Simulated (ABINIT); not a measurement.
A calculation with ABINIT 10.8.3 (patched build) of RuPbO3 (ASE script, structure typed inline):

Contents of run.py:

```python
import json, os
import numpy as np
from ase.units import GPa
from ase.calculators.abinit import Abinit, AbinitProfile
from ase import Atoms

atoms = Atoms(['Pb', 'Ru', 'O', 'O', 'O'],
              cell=[[4.000143, 0.0, 0.0], [0.0, 4.000143, 0.0], [0.0, 0.0, 4.000143]],
              scaled_positions=[[0.5, 0.5, 0.5], [0.0, 0.0, 0.0], [0.5, 0.0, 0.0], [0.0, 0.5, 0.0], [0.0, 0.0, 0.5]],
              pbc=True)

profile = AbinitProfile(command='abinit', pp_paths=[os.path.abspath('pseudos')])
params = dict(
    pps='pawxml', xc='PBE',
    ecut=625.8619,
    pawecutdg=1224.5124,
    pawxcdev=0,
    kptopt=1,
    ngkpt=[7, 7, 7],
    nshiftk=1,
    shiftk=[0.0, 0.0, 0.0],
    ixc=11,
    nband=29,
    occopt=3,
    tsmear=0.05,
    nstep=100,
    tolvrs=1e-09,
    prtwf=0,
    prtden=0,
)

atoms.calc = Abinit(profile=profile, directory='run', **params)
energy = atoms.get_potential_energy()
forces = atoms.get_forces()
stress = atoms.get_stress()
print(f'energy {energy:.6f} eV')
print('forces (eV/A)')
print(np.round(forces, 5))
print('stress (GPa, Voigt, tension positive)', np.round(stress / GPa, 4))
json.dump(dict(energy=energy, forces=forces.tolist(), stress=stress.tolist(), cell=atoms.cell.tolist(), frac=atoms.get_scaled_positions(wrap=False).tolist()), open('results.json', 'w'))
```

Potentials or basis: JTH PAW PBE v2.0.

Command:

```console
$ python run.py
```

The cell comes from a database or a generator and needn't be the stable form of this composition.

Problem. Write the same calculation in another form: native input, structure typed inline.

Solution. As run:

Contents of run.abi:

```
# Pseudopotentials
pp_dirpath "./"
pseudos "Pb.GGA_PBE-JTH.xml, Ru.GGA_PBE-JTH.xml, O.GGA_PBE-JTH.xml"

# Structure
acell 3*1.0 Angstrom
rprim
     4.0001430000     0.0000000000     0.0000000000
     0.0000000000     4.0001430000     0.0000000000
     0.0000000000     0.0000000000     4.0001430000
ntypat 3
znucl 82 44 8
natom 5
typat 1 2 3 3 3
xred
     0.5000000000     0.5000000000     0.5000000000
     0.0000000000     0.0000000000     0.0000000000
     0.5000000000     0.0000000000     0.0000000000
     0.0000000000     0.5000000000     0.0000000000
     0.0000000000     0.0000000000     0.5000000000

# Plane-wave basis
ecut 23.0
pawecutdg 45.0
pawxcdev 0

# k points
kptopt 1
ngkpt 7 7 7
nshiftk 1
shiftk 0.0 0.0 0.0

# Exchange and correlation
ixc 11

# Bands and occupations
nband 29
occopt 3
tsmear 0.05 eV

# SCF cycle
nstep 100
tolvrs 1.0e-9

# Output
iomode 3
prtwf 0
prtden 0
prteig 0
prtebands 0
enunit 1
```

Potentials or basis: JTH PAW PBE v2.0.

Launch:

```bash
$ abinit run.abi > log 2>&1
```

Both were run:

|  | ASE script, structure typed inline | native input, structure typed inline |
| --- | --- | --- |
| Pressure | -3.5 GPa | -3.5 GPa |
| Band gap on the k mesh | none (metal or under the smearing width) | none (metal or under the smearing width) |
| Valence electrons inside the program's atomic spheres | Pb 11.23; Ru 13.59; O 4.48 | Pb 11.23; Ru 13.59; O 4.48 |

Keys that steer only the numerical path or the files written may differ.

Timing: two timed runs behind this (PBE single point; inputs of 5 atoms) took 1.8 min of wall time each, on one thread of Arm Neoverse V2. The hosts were shared, so the times are rough.
